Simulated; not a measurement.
Crystal: Al3Cu.

```
Cu Al
1.0
     2.77841    0.00000    0.00000
     0.00000    2.77841    0.00000
     0.00000    0.00000    7.51340
Cu Al
1 3
Direct
  0.00000 0.00000 0.00000
  0.50000 0.50000 0.77388
  0.50000 0.50000 0.22612
  0.00000 0.00000 0.50000
```

The cell comes from a database or a generator and needn't be the stable form of this composition.

Base run:

| Quantity | Value |
| --- | --- |
| Program | unnamed code |
| Functional | r2SCAN |
| Potentials or basis | all-electron LAPW, scalar-relativistic |
| Cutoff | 223 eV (chosen from the basis error) |
| Basis error allowed | 0.002 eV/atom |
| k mesh | 10 × 10 × 4 |
| Occupations | fermi-dirac, width 0.05 eV |
| Spin | no spin polarisation |

Its results: pressure 0.7 GPa; largest force 0.149 eV/Å.

**Question.** The run is repeated on the same cell with these changes: functional from r2SCAN to LDA. What comes out?

**Answer.** Pressure -2.0 GPa; largest force 0.316 eV/Å.

Wall time of the runs with 4 atoms in the input: LDA band structure, 14 s; r2SCAN band structure, 16 s. They ran on 2 threads of Arm Neoverse V2. The times give a sense of scale, and aren't a controlled comparison. The hosts were shared with other jobs. The program was a development build.
